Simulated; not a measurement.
# Ge: relativity, spin-orbit coupling and the nucleus

What happens to Ge at a fixed cell under these changes: no relativity; spin-orbit coupling on; point nuclei?

Computed with an electronic-structure code (DFT, at the level named in each step, unless a step's input says otherwise).

## (1) The system as given

The structure is cubic, space group Fd-3m (No. 227). Conventional cell: a = 5.658 Å, b = 5.658 Å, c = 5.658 Å, α = 90.00°, β = 90.00°, γ = 90.00°. Ge (site symmetry -43m) is surrounded by 4 Ge at 2.45 Å.

As a file:

```cif
data_structure
_symmetry_space_group_name_H-M 'P 1'
_symmetry_Int_Tables_number 1
_cell_length_a 4.0005
_cell_length_b 4.0005
_cell_length_c 4.0005
_cell_angle_alpha 60.000
_cell_angle_beta 60.000
_cell_angle_gamma 60.000
_cell_volume 45.27
loop_
_atom_site_label
_atom_site_type_symbol
_atom_site_fract_x
_atom_site_fract_y
_atom_site_fract_z
_atom_site_occupancy
Ge1 Ge 0.50000 0.50000 0.50000 1
Ge2 Ge 0.75000 0.75000 0.75000 1
```

The geometry is a database entry used as it stands. It may stem from high pressure or temperature, or be incomplete, so it serves as a test cell.

Atoms are numbered in the order of the input: Ge1, Ge2.

## (2) No relativity, LAPW

Contents of input.yaml:

```yaml
crystal:
  lattice:
    - [0.0, 2.82877, 2.82877]
    - [2.82877, 0.0, 2.82877]
    - [2.82877, 2.82877, 0.0]
  atoms:
    - { symbol: Ge, position: [0.5, 0.5, 0.5] }
    - { symbol: Ge, position: [0.75, 0.75, 0.75] }
kpoints:
  mp_grid: { grid: [11, 11, 11] }
  band_path:
    path:
      - [0.0, 0.0, 0.0]
      - [0.5, 0.0, 0.5]
      - [0.625, 0.25, 0.625]
      - [0.375, 0.375, 0.75]
      - [0.0, 0.0, 0.0]
      - [0.5, 0.5, 0.5]
      - [0.5, 0.25, 0.75]
      - [0.5, 0.0, 0.5]
    npoints: 5
scf:
  occupations: { method: fermi_dirac, width: 0.05 }
hamiltonian:
  xc: pbe
  pseudopotentials:
    kind: all_electron
    lapw: { basis_error: 0.0005 }
    relativity: none
output:
  forces: true
  stress: true
  eigenvalues: true
```

## (3) Spin-orbit coupling on, LAPW

Changes to input.yaml since step 2:

```diff
@@ -25,6 +25,3 @@
   xc: pbe
-  pseudopotentials:
-    kind: all_electron
-    lapw: { basis_error: 0.0005 }
-    relativity: none
+  pseudopotentials: { kind: all_electron, lapw: { basis_error: 0.0005 } }
 output:
@@ -33 +30,4 @@
   eigenvalues: true
+magnetization:
+  noncollinear: true
+  spin_orbit: true
```

## (4) Spin-orbit coupling on, PAW

Changes to input.yaml since step 3:

```diff
@@ -25,3 +25,3 @@
   xc: pbe
-  pseudopotentials: { kind: all_electron, lapw: { basis_error: 0.0005 } }
+  pseudopotentials: { kind: paw_fr }
 output:
@@ -30,2 +30,3 @@
   eigenvalues: true
+  efg: { contact_densities: true }
 magnetization:
```

## (5) Point nuclei, LAPW

Contents of input.yaml:

```yaml
crystal:
  lattice:
    - [0.0, 2.82877, 2.82877]
    - [2.82877, 0.0, 2.82877]
    - [2.82877, 2.82877, 0.0]
  atoms:
    - { symbol: Ge, position: [0.5, 0.5, 0.5] }
    - { symbol: Ge, position: [0.75, 0.75, 0.75] }
kpoints:
  mp_grid: { grid: [11, 11, 11] }
scf:
  occupations: { method: fermi_dirac, width: 0.05 }
hamiltonian:
  xc: pbe
  pseudopotentials:
    kind: all_electron
    lapw: { basis_error: 0.0005 }
    nuclear_model: point
output:
  forces: true
  stress: true
  eigenvalues: true
```

## (6) Point nuclei, crystal datasets

Changes to input.yaml since step 5:

```diff
@@ -14,6 +14,3 @@
   xc: pbe
-  pseudopotentials:
-    kind: all_electron
-    lapw: { basis_error: 0.0005 }
-    nuclear_model: point
+  pseudopotentials: { kind: all_electron, datasets: crystal, nuclear_model: point }
 output:
@@ -22 +19,2 @@
   eigenvalues: true
+  efg: { contact_densities: true }
```

(Steps that only read results are left out.)

What does the calculation give? Wanted: pressure, no relativity, LAPW; pressure, spin-orbit coupling on, LAPW; pressure, point nuclei, LAPW.

The runs gave:

| quantity | value |
| --- | --- |
| pressure, no relativity, LAPW | 4.05 GPa |
| pressure, spin-orbit coupling on, LAPW | 3.65 GPa |
| pressure, point nuclei, LAPW | 3.65 GPa |

Going from no relativity to the scalar-relativistic run with point nuclei moves the pressure by -0.40 GPa; the heaviest element has Z = 32. From that run, spin-orbit coupling moves the pressure by less than 0.01 GPa. With spin-orbit coupling: in pressure, PAW differs from LAPW by less than 0.01 GPa.

**Sources of the measured values.**

The values are for bulk germanium in the cubic diamond structure (Fd-3m); all but the Raman line are taken from reference works and serve as general guides rather than fine tests. The room-temperature lattice constant is 0.5658 nm [5] and the density at 298 K is 5.3234 g/cm³ [6]; the two agree to within 0.1%. At room temperature the linear thermal expansion coefficient is 5.8 × 10⁻⁶ /K and the specific heat is 0.31 J/(g K) [7]. The room-temperature elastic constants are C11 = 1.289, C12 = 0.483 and C44 = 0.671, in units of 10¹² dyn/cm² [3]. Coherent inelastic neutron scattering at room temperature puts the zone-centre optical phonon at 9.02 ± 0.02 THz [1]. Micro-Raman scattering with 488 nm excitation gives 301 cm⁻¹ for the same mode in a bulk reference sample [8], which agrees within the neutron uncertainty. At X the neutron frequencies are 2.38 ± 0.02 THz (TA), 7.14 ± 0.02 THz (the degenerate LA/LO mode) and 8.17 ± 0.03 THz (TO) [1]. At L they are 1.87 ± 0.02 THz (TA), 6.63 ± 0.04 THz (LA), 7.27 ± 0.02 THz (the optical mode of L1 symmetry) and 8.55 ± 0.03 THz (TO) [1].

The fundamental gap is indirect, from Γ8 to L6, and magnetotransmission at 1.5 K gives 0.744 ± 0.001 eV [4]. The 1S indirect exciton, measured at 2.1 and 5.1 K, lies at 0.74046 ± 0.00003 eV [4], lower by the exciton binding energy of roughly 4 meV, so it is not itself the band gap. The direct gap at Γ, from magnetoabsorption, is 0.898 ± 0.001 eV at 1.5 K and 0.805 ± 0.001 eV at 293 K [4], a fall of 0.093 eV on warming. Electroreflectance at 10 K gives a valence-band spin-orbit splitting of 0.297 eV [4]. A static calculation without spin-orbit coupling misses the rise of the valence-band top by a third of this splitting, about 0.1 eV, as well as the zero-point lowering of the gaps, and both omissions make its gaps larger. The pressure coefficients are 5 × 10⁻⁶ eV cm²/kgf for the indirect gap and 12 × 10⁻⁶ eV cm²/kgf for the direct gap [9], or about 0.05 and 0.12 eV/GPa. The static dielectric constant at room temperature is 16.0 [7].

Cyclotron and magnetophonon resonance over 30–100 K give electron masses at the L minimum of 0.0807 ± 0.0008 m0 (transverse) and 1.57 ± 0.03 m0 (longitudinal) [2]. At 30 K the electron mass at Γ is 0.0380 ± 0.0005 m0 from piezomagnetoreflectance, and the split-off hole mass is 0.095 ± 0.007 m0 from piezomagnetoabsorption [2]. Cyclotron resonance at 4 K, with the field along [100], [110] and [111] in turn, gives heavy-hole masses of 0.284 ± 0.001, 0.352 ± 0.004 and 0.376 ± 0.001 m0, and light-hole masses of 0.0438 ± 0.0003, 0.0430 ± 0.0003 and 0.0426 ± 0.0002 m0 [2]. These hole masses describe orbits around the field direction, not the band curvature along it.

Sources

[1] a printed reference work, on heat capacities and phonon frequencies of group IV semiconductors
[2] a printed reference work, on effective masses and transport in group IV semiconductors
[3] a printed reference work, on silicon and semiconductor properties for mechanical sensors
[4] a printed reference work, on band gaps and excitons of Group IV semiconductors
[5] a printed reference work, on introduction to compound semiconductors and their properties
[6] a printed reference work, on unit conversions and silicon and germanium properties
[7] a printed reference work, on semiconductor property tables for germanium, silicon, gallium arsenide
[8] "Defect-free high Sn-content GeSn on insulator grown by rapid melting growth" (2016, doi:10.1038/srep38386)
[9] a printed reference work, on pressure dependence of semiconductor energy gaps

Cost: 5 timed runs behind this (inputs of 2 atoms) took 3.5 s to 3.3 min of wall time each (median 21 s), on one thread (processor not recorded). The program was a development build.
